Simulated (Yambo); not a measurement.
Input of a Yambo 5.3.0 run:

The input optics7.in:

```
optics
chi
Chimod= "HARTREE"
% BndsRnXd
 1 | 28 |
%
NGsBlkXd= 3 Ry
% LongDrXd
 0 | 1 | 0 |
%
% QpntsRXd
 1 | 1 |
%
% EnRngeXd
 0 | 10 | eV
%
% DmRngeXd
 0.1 | 0.1 | eV
%
ETStpsXd= 150
% XfnQP_E
 1.09 | 1.0 | 1.0 |
%
```

Contents of scf.in:

```
&CONTROL
  calculation = 'scf'
  prefix = 'pwscf'
  outdir = './tmp'
  pseudo_dir = './pseudo'
/
&SYSTEM
  ibrav = 0
  nat = 2
  ntyp = 2
  ecutwfc = 102
  nbnd = 20
  occupations = 'smearing'
  smearing = 'fd'
  degauss = 0.00367493
  force_symmorphic = .true.
/
&ELECTRONS
  conv_thr = 4d-10
  electron_maxstep = 120
  mixing_beta = 0.5
/
ATOMIC_SPECIES
Cd   112.4140 Cd.upf
S     32.0600 S.upf
CELL_PARAMETERS bohr
   0.0000000000    5.5113862425    5.5113862425
   5.5113862425    0.0000000000    5.5113862425
   5.5113862425    5.5113862425    0.0000000000
ATOMIC_POSITIONS bohr
Cd     0.0000000000    0.0000000000    0.0000000000
S      8.2670793637    8.2670793637    8.2670793637
K_POINTS automatic
8 8 8 0 0 0
```

File nscf.in:

```
&CONTROL
  calculation = 'nscf'
  prefix = 'pwscf'
  outdir = './tmp'
  pseudo_dir = './pseudo'
/
&SYSTEM
  ibrav = 0
  nat = 2
  ntyp = 2
  ecutwfc = 102
  nbnd = 133
  occupations = 'fixed'
  force_symmorphic = .true.
/
&ELECTRONS
  conv_thr = 1d-08
  diago_full_acc = .true.
  diago_thr_init = 1d-06
/
ATOMIC_SPECIES
Cd   112.4140 Cd.upf
S     32.0600 S.upf
CELL_PARAMETERS bohr
   0.0000000000    5.5113862425    5.5113862425
   5.5113862425    0.0000000000    5.5113862425
   5.5113862425    5.5113862425    0.0000000000
ATOMIC_POSITIONS bohr
Cd     0.0000000000    0.0000000000    0.0000000000
S      8.2670793637    8.2670793637    8.2670793637
K_POINTS automatic
4 4 4 0 0 0
```

Potentials or basis: PseudoDojo 0.4.1 SR PBEsol standard.

Run with:

```sh
$ OMP_NUM_THREADS=1 pw.x -in scf.in > scf.out
$ OMP_NUM_THREADS=1 pw.x -in nscf.in > nscf.out
$ cd tmp/pwscf.save; p2y; mv SAVE ../..; cd ../..
$ OMP_NUM_THREADS=1 yambo
$ OMP_NUM_THREADS=1 yambo -F optics7.in -J optics7 -C optics7_out
```

Estimate the electronic dielectric constant along the field.

8.42.

What does it give for the electronic dielectric constant along the field, independent particles?

8.92.

Estimate the band gap on the k mesh, mean-field level.

1.00 eV, direct.

Dielectric function (along the field direction of the input):
```csv
energy (eV),real part,imaginary part
0.27,8.48,0.22
0.60,8.75,0.26
0.94,9.31,0.35
1.28,10.43,0.59
1.61,13.02,1.44
1.95,21.77,9.87
2.28,-7.16,7.93
2.62,1.03,1.39
2.95,3.91,0.71
3.29,5.87,0.64
3.62,8.24,1.02
3.96,13.76,4.29
4.30,-3.94,9.57
4.63,5.81,5.56
4.97,-0.44,2.50
5.30,4.00,1.27
5.64,4.88,5.22
5.97,9.12,5.12
6.31,7.45,5.49
6.64,-5.56,17.03
6.98,-5.05,4.35
7.32,-1.35,3.83
7.65,-0.54,2.97
7.99,-0.15,2.23
8.32,4.00,2.49
8.66,1.45,7.32
8.99,-3.74,3.64
9.33,-1.82,2.53
9.66,-1.20,1.87
10.00,-0.91,1.62
```

Caveat: the k mesh is coarse (spacing up to 0.47 Å⁻¹), so the values aren't converged; the scissor is the correction of the direct gap in an earlier G0W0 run on the same states; spectra need much finer meshes, so this one isn't converged; these spectra lack excitons. A k mesh can miss the band edges.

Run time: the Yambo run behind this (2 atoms in its input) took 4.5 s on one thread of Intel Xeon Platinum 8259CL (Skylake/Cascade Lake). The host was shared with other jobs. The ground-state run before it isn't counted.
